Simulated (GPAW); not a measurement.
The system is InAs.

```
CELL_PARAMETERS angstrom
4.31140 0.00000 0.00000
-2.15570 3.73378 0.00000
0.00000 0.00000 7.08879
ATOMIC_POSITIONS crystal
In 0.33333 0.66667 0.00059
In 0.66667 0.33333 0.50059
As 0.33333 0.66667 0.37491
As 0.66667 0.33333 0.87491
```

Measurements of this composition are mostly on another form, of space group No. 216.

* Program: GPAW 26.7.0
* Task: relaxation of cell and atoms
* Functional: PBE
* Potentials or basis: GPAW PAW data sets (gpaw-data 1.2.1)
* Cutoff: 600 eV
* Basis: pw
* k mesh: 7 × 7 × 4
* Occupations: fermi-dirac, width 0.05 eV
* Spin: no spin polarisation

At the start: pressure 1.7 GPa; volume 28.53 Å³/atom.

Problem. How do energy, volume and symmetry change on relaxing?

Solution. Over 17 steps the energy falls by 5.1 meV/atom and the volume is 29.49 Å³/atom (+3.4 %); space group P6_3mc (No. 186, to 0.05 Å).

The path:
```tsv
step	energy change (eV)	largest force (eV/Å)	pressure (GPa)	volume (Å³)
1	0.0000	0.0087	1.72	114.11
2	-0.0028	0.0066	1.59	114.38
3	-0.0075	0.0029	1.34	114.88
4	-0.0129	0.0016	1.00	115.60
5	-0.0174	0.0057	0.60	116.48
6	-0.0200	0.0082	0.17	117.46
7	-0.0199	0.0057	-0.25	118.48
8	-0.0199	0.0055	-0.25	118.47
9	-0.0199	0.0052	-0.24	118.45
10	-0.0200	0.0045	-0.23	118.42
11	-0.0200	0.0039	-0.21	118.38
12	-0.0201	0.0031	-0.19	118.33
13	-0.0201	0.0022	-0.17	118.28
14	-0.0202	0.0013	-0.14	118.21
15	-0.0202	0.0003	-0.11	118.14
16	-0.0203	0.0006	-0.07	118.05
17	-0.0203	0.0013	-0.03	117.94
```

Final structure:
```
In As
1.0
     4.36000    0.00000    0.00000
    -2.18000    3.77587    0.00000
     0.00000    0.00000    7.16427
In As
2 2
Direct
  0.33333 0.66667 0.00054
  0.66667 0.33333 0.50054
  0.33333 0.66667 0.37497
  0.66667 0.33333 0.87497
```

Caveat: the real-space grid changes only in steps as the cell moves.

The PBE cell relaxation behind this (4 atoms in its input) needed 11 min of wall time on one thread of Arm Neoverse V2. The host was shared with other jobs.
